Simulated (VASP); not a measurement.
MnSn2:

```
Sn Mn
1.0
    -3.32950    3.32950    2.72350
     3.32950   -3.32950    2.72350
     3.32950    3.32950   -2.72350
Sn Mn
4 2
Direct
  0.83770 0.66230 0.50000
  0.33770 0.83770 0.17540
  0.16230 0.33770 0.50000
  0.66230 0.16230 0.82460
  0.75000 0.75000 0.00000
  0.25000 0.25000 0.00000
```

- Program: VASP 6.6.1
- Task: relaxation of cell and atoms
- Functional: PBE
- Potentials or basis: VASP PAW PBE potentials, release 64 (Sn, Mn)
- Cutoff: 580 eV
- k mesh: 6 × 6 × 6
- Occupations: fermi-dirac, width 0.05 eV
- Spin: collinear spin, ferromagnetic start
- Starting moments: [0.0, 0.0, 0.0, 0.0, 4.0, 4.0] μB

At the start: pressure -1.2 GPa; volume 20.13 Å³/atom.

How do energy, volume and symmetry change on relaxing?

Over 5 steps the energy falls by 2.7 meV/atom and the volume is 19.78 Å³/atom (-1.7 %); space group I4/mcm (No. 140, to 0.05 Å); moment 4.33 μB per cell.

The path:
| step | energy change (eV) | largest force (eV/Å) | pressure (GPa) | volume (Å³) |
| --- | --- | --- | --- | --- |
| 1 | 0.0000 | 0.1807 | -1.15 | 120.77 |
| 2 | -0.0127 | 0.0985 | 0.20 | 118.26 |
| 3 | -0.0127 | 0.0971 | 0.23 | 118.22 |
| 4 | -0.0149 | 0.0588 | 0.15 | 118.41 |
| 5 | -0.0162 | 0.0046 | 0.04 | 118.69 |

Final structure:
```xyz
6
Lattice="-3.3045 3.3045 2.7175 3.3045 -3.3045 2.7175 3.3045 3.3045 -2.7175" Properties=species:S:1:pos:R:3 pbc="T T T"
Sn    1.0889    2.2155    2.7175
Sn    2.2155   -1.0889    2.7175
Sn    2.2155    1.0889    0.0000
Sn    1.0889    4.3934    0.0000
Mn    0.0000    0.0000    4.0762
Mn    0.0000    0.0000    1.3587
```

Cost: the PBE cell relaxation behind this (6 atoms in its input) took 13 min on one MPI rank of Intel Xeon Platinum 8488C (Sapphire Rapids). Command: `mpirun -np 1 vasp_std > vasp.out`. The host was shared with other jobs, which can slow a run.
